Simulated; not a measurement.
A relaxation computed with an electronic-structure code, from input to last step.

```yaml
crystal:
  lattice:
    - [-1.8454569452, 1.8454569452, 6.0932145625]
    - [1.8454569452, -1.8454569452, 6.0932145625]
    - [1.8454569452, 1.8454569452, -6.0932145625]
  atoms:
    - { symbol: Tl, position: [0.0, 0.0, 0.0] }
    - { symbol: Ni, position: [0.75, 0.25, 0.5] }
    - { symbol: Ni, position: [0.25, 0.75, 0.5] }
    - { symbol: S, position: [0.3489112296, 0.3489112296, 0.0] }
    - { symbol: S, position: [0.6510887704, 0.6510887704, 0.0] }
basis:
  ecutwfc: 420
kpoints:
  mp_grid: { grid: [14, 14, 14] }
hamiltonian:
  xc: pbe
  dispersion: d3bj
scf:
  occupations: { method: gaussian, width: 0.1 }
output:
  forces: true
  stress: true
  eigenvalues: true
relax:
  adjacent_minimum: "off"
  f_tol: 0.01
  max_steps: 30
  cell: { stress_tol: 0.1, fix: [volume] }
```

```bash
dft run input.yaml --threads 1 --pin off --max-ram 2560MiB --backend cpu --events-out ev --progress --plain --runs-dir out
```

Level of theory: DFT PBE+D3(BJ), scalar-relativistic, plane waves, PAW.

The volume is held at 0.94 times that of the relaxed cell.

Of 4 frames 3 are shown, positions in Å and forces in eV/Å; the SCF threshold varies from step to step. Steps run on the plane waves of an earlier cell, with a Pulay correction in the pressure. The basis is chosen afresh for the last frame, the zero of the energies, and at times for earlier ones too; energy and pressure step there, also at an unchanged geometry.

```xyz
5
Lattice="-1.8455 1.8455 6.0932 1.8455 -1.8455 6.0932 1.8455 1.8455 -6.0932" Properties=species:S:1:pos:R:3:forces:R:3 pbc="T T T" step=1 free_energy_over_end_meV_per_atom=2.08 pressure_GPa=5.22
Tl    0.0000    0.0000    0.0000    0.0000    0.0000    0.0000
Ni    0.0000    1.8455    3.0466    0.0000    0.0000    0.0000
Ni    1.8455    0.0000    3.0466    0.0000    0.0000    0.0000
S     0.0000    0.0000    4.2520    0.0000    0.0000    0.3485
S     0.0000    0.0000    7.9344    0.0000    0.0000   -0.3485
5
Lattice="-1.8487 1.8487 6.0720 1.8487 -1.8487 6.0720 1.8487 1.8487 -6.0720" Properties=species:S:1:pos:R:3:forces:R:3 pbc="T T T" step=2 free_energy_over_end_meV_per_atom=0.53 pressure_GPa=4.59
Tl    0.0000    0.0000    0.0000    0.0000    0.0000    0.0000
Ni    0.0000    1.8487    3.0360    0.0000    0.0000    0.0000
Ni    1.8487    0.0000    3.0360    0.0000    0.0000    0.0000
S     0.0000    0.0000    4.2509    0.0000    0.0000    0.1723
S     0.0000    0.0000    7.8931    0.0000    0.0000   -0.1723
5
Lattice="-1.8519 1.8519 6.0508 1.8519 -1.8519 6.0508 1.8519 1.8519 -6.0508" Properties=species:S:1:pos:R:3:forces:R:3 pbc="T T T" step=4 free_energy_over_end_meV_per_atom=0.00 pressure_GPa=3.99
Tl    0.0000    0.0000    0.0000    0.0000    0.0000    0.0000
Ni    0.0000    1.8519    3.0254    0.0000    0.0000    0.0000
Ni    1.8519    0.0000    3.0254    0.0000    0.0000    0.0000
S     0.0000    0.0000    4.2493    0.0000    0.0000    0.0083
S     0.0000    0.0000    7.8523    0.0000    0.0000   -0.0083
```

The run took 3 min on 1 thread of Arm Neoverse V1, with other jobs on the host, peak memory 0.77 GiB.

Spin–orbit coupling is left out, which can shift energies with elements as heavy as these. Spin polarisation was left out, and a magnetic state may lie lower.